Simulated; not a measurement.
Level of theory: DFT PBE, scalar-relativistic, plane waves, PAW. Cutoff 420 eV, Γ-centred meshes of about 0.25 Å⁻¹ or finer for metals and 0.3 Å⁻¹ for insulators (2π included), Gaussian smearing. No spin polarisation. Cell and atoms relax within the symmetry of the start, first on a coarse mesh.

One candidate of a structure search for NbPS was an ordering on the VAs2 type (C2/m), with a guessed size:

```
Nb P S
1.0
     4.86091   -1.76715    0.00000
     4.86091    1.76715    0.00000
    -4.01367    0.00000    6.96399
Nb P S
2 2 2
Direct
  0.84537 0.84537 0.80540
  0.15463 0.15463 0.19460
  0.59591 0.59591 0.89547
  0.40409 0.40409 0.10453
  0.14758 0.14758 0.53483
  0.85242 0.85242 0.46517
```

Problem. Where does the relaxation end?

Solution. It goes from C2/m at 19.9 Å³/atom to C2/m at 16.7 Å³/atom. Conventional cell: a = 9.207 Å, b = 3.381 Å, c = 7.266 Å, β = 117.7°. Nb is surrounded by 3 S at 2.48–2.56 Å, 5 P at 2.61–2.76 Å and 1 Nb at 3.00 Å; around P lie 5 Nb at 2.61–2.76 Å and 3 P at 2.79–2.89 Å; around S lie 3 Nb at 2.48–2.56 Å and 1 S at 2.53 Å.

```cif
data_structure
_symmetry_space_group_name_H-M 'C2/m'
_symmetry_Int_Tables_number 12
_cell_length_a 9.2065
_cell_length_b 3.3810
_cell_length_c 7.2662
_cell_angle_alpha 90.000
_cell_angle_beta 117.699
_cell_angle_gamma 90.000
_cell_volume 200.26
loop_
_atom_site_label
_atom_site_type_symbol
_atom_site_symmetry_multiplicity
_atom_site_Wyckoff_symbol
_atom_site_fract_x
_atom_site_fract_y
_atom_site_fract_z
_atom_site_occupancy
Nb1 Nb 4 i 0.35004 0.50000 0.79245 1
P1 P 4 i 0.10641 0.50000 0.91224 1
S1 S 4 i 0.15309 0.00000 0.56203 1
```

Problem. How far does this end lie above the lowest NbPS cell of the search, and what is that cell?

Solution. It lies 109 meV/atom above the lowest cell, into which a cell as deposited in COD also relaxes. Space group Immm (No. 71), orthorhombic, a = 3.462 Å, b = 4.729 Å, c = 11.995 Å. Nb is surrounded by 4 S at 2.60–2.61 Å, 4 P at 2.60 Å and 1 Nb at 2.97 Å; P has 1 P at 2.25 Å, 1 P at 2.48 Å and 4 Nb at 2.60 Å; around S lie 4 Nb at 2.60–2.61 Å. Counting P or S atoms around Nb (for each partner element, those within 1.25 times its shortest distance or 1.15 times the sum of covalent radii, where it is the nearest in units of that sum or under 1.3), the guess's end and the lowest cell both have Nb 8. The lowest cell holds P–P pairs (shortest 2.25 Å); in the guess's end the shortest P–P distance is 2.79 Å. The lowest cell has 16.4 Å³/atom and no gap on its mesh; the guess's end has none either.

The guess's end is held by its symmetry and can be a saddle point. Forms with larger cells weren't tried and may lie lower. Some candidate types were left out of the draw beforehand, so a known form may be missing.

Time and hardware: 4 of the runs behind this (PBE cell relaxation; inputs of 6 atoms) needed 28 s to 6 min of wall time each, on one thread of Intel Xeon Platinum 8259CL (Skylake/Cascade Lake). Launch command: `dft run input.yaml --threads 1 --pin off --max-ram 2560MiB --backend cpu --events-out ev --progress --plain --runs-dir out`. The hosts were shared, and the program was a development build.
